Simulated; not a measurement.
Density of states of SO₂

```xyz
6
Lattice="6.0700 0.0000 0.0000 0.0000 2.9700 3.0700 0.0000 -2.9700 3.0700" Properties=species:S:1:pos:R:3 pbc="T T T"
S     0.0000    0.0000    0.0000
S     3.0350    0.0000    3.0700
O     0.8498   -2.0790    3.7945
O     5.2202    2.0790    3.7945
O     2.1852    0.8910    3.7945
O     3.8848   -0.8910    3.7945
```

The geometry is COD entry 9010972, unchecked; take it as a test cell.

Computed with DFT, PBE, all-electron LAPW, scalar-relativistic.

Numerical set-up: a Γ-centred 4×5×5 k mesh, Fermi–Dirac smearing of 0.01 eV, basis error target 0.5 meV/atom, no spin polarisation.

Question: Which of the resolved shells contributes most in the top eV of the valence band?

Answer: O 2p, with 66 % of all states there; S 3s follows with 17 %.

Question: Tabulate the density of states.

Answer: States per eV and cell, averaged over 0.4 eV, from -5.4 to 3.6 eV, with energies (bin centres) from the valence-band top; empty bins are left out. The partial columns, the largest 4 alone, are projections on Löwdin-orthogonalised atomic shells (those that the program's projection atoms carry: the occupied ones and, for some elements, an empty d or f shell; other empty shells have no column), summed over atoms of an element. Weights on diffuse s and p shells depend on that basis and aren't pure angular character.
```csv
E (eV),total,O 2p,S 3p,O 2s,S 3s
-5.3,9.96,5.77,3.39,0.53,0.11
-4.9,6.30,3.91,1.61,0.58,0.08
-4.5,13.03,7.93,3.59,1.05,0.16
-4.1,0.71,0.42,0.23,0.04,0.01
-2.5,0.70,0.68,0.00,0.00,0.00
-2.1,7.17,6.92,0.02,0.00,0.01
-1.7,4.34,4.11,0.07,0.00,0.03
-1.3,7.79,7.31,0.24,0.01,0.06
-0.9,0.93,0.66,0.07,0.00,0.14
-0.5,7.45,4.94,0.83,0.02,1.24
-0.1,1.62,1.02,0.19,0.00,0.31
2.7,0.03,0.01,0.02,0.00,0.00
3.1,4.65,2.03,2.45,0.01,0.01
3.5,5.31,2.36,2.78,0.01,0.01
```

Run time: the run behind this (6 atoms in its input) took 4.1 min (wall time) on 2 threads (processor not recorded). The program was a development build.
